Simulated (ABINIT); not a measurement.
A calculation with ABINIT 10.8.3 (patched build) of RbCl (native input, structure typed inline):

run.abi

```
# Pseudopotentials
pp_dirpath "./"
pseudos "Rb.GGA_PBE-JTH.xml, Cl.GGA_PBE-JTH.xml"

# Structure
acell 7.4379062985 7.4379062985 7.4379062985
rprim
     1.0000000000     0.0000000000     0.0000000000
     0.0000000000     1.0000000000     0.0000000000
     0.0000000000     0.0000000000     1.0000000000
ntypat 2
znucl 37 17
natom 2
typat 1 2
xred
     0.0000000000     0.0000000000     0.0000000000
     0.5000000000     0.5000000000     0.5000000000

# Plane-wave basis
ecut 680.284656 eV
pawecutdg 47.0

# k points
kptopt 1
ngkpt 7 7 7
nshiftk 1
shiftk 0.0 0.0 0.0

# Exchange and correlation
ixc 11

# Bands and occupations
nband 12
occopt 3
tsmear 0.05 eV

# SCF cycle
nstep 100
tolvrs 1.0e-9

# Output
iomode 3
prtwf 0
prtden 0
prteig 0
prtebands 0
enunit 2
```

Potentials or basis: JTH PAW PBE v2.0.

Launch:

```sh
$ abinit run.abi > log 2>&1
```

Measurements of this composition are mostly on another form, of space group No. 225.

Q: Write the same calculation in another form: ASE script, structure typed inline.

A: As run:

Contents of run.py:

```python
import json, os
import numpy as np
from ase.units import GPa
from ase.calculators.abinit import Abinit, AbinitProfile
from ase import Atoms

atoms = Atoms(['Rb', 'Cl'],
              cell=[[3.93597051, 0.0, 0.0], [0.0, 3.93597051, 0.0], [0.0, 0.0, 3.93597051]],
              scaled_positions=[[0.0, 0.0, 0.0], [0.5, 0.5, 0.5]],
              pbc=True)

profile = AbinitProfile(command='abinit', pp_paths=[os.path.abspath('pseudos')])
params = dict(
    pps='pawxml', xc='PBE',
    ecut=680.2847,
    pawecutdg=1278.9352,
    kptopt=1,
    ngkpt=[7, 7, 7],
    nshiftk=1,
    shiftk=[0.0, 0.0, 0.0],
    ixc=11,
    nband=12,
    occopt=3,
    tsmear=0.05,
    nstep=100,
    tolvrs=1e-09,
    prtwf=0,
    prtden=0,
)

atoms.calc = Abinit(profile=profile, directory='run', **params)
energy = atoms.get_potential_energy()
forces = atoms.get_forces()
stress = atoms.get_stress()
print(f'energy {energy:.6f} eV')
print('forces (eV/A)')
print(np.round(forces, 5))
print('stress (GPa, Voigt, tension positive)', np.round(stress / GPa, 4))
json.dump(dict(energy=energy, forces=forces.tolist(), stress=stress.tolist(), cell=atoms.cell.tolist(), frac=atoms.get_scaled_positions(wrap=False).tolist()), open('results.json', 'w'))
```

Potentials or basis: JTH PAW PBE v2.0.

Command:

```sh
$ python run.py
```

Both were run:

|  | native input, structure typed inline | ASE script, structure typed inline |
| --- | --- | --- |
| Pressure | 1.0 GPa | 1.0 GPa |
| Band gap on the k mesh | 4.98 eV, indirect (least direct gap 5.05 eV) | 4.98 eV, indirect (least direct gap 5.05 eV) |
| Valence electrons inside the program's atomic spheres | Rb 6.90; Cl 4.37 | Rb 6.90; Cl 4.37 |

Keys that steer only the numerical path or the files written may differ.

Caveat: an odd mesh through Γ misses points on the zone boundary, where band edges often lie.

Timing: two timed runs behind this (PBE single point; inputs of 2 atoms) took 17 s of wall time each, on one thread of Arm Neoverse V2. The hosts were shared with other jobs.
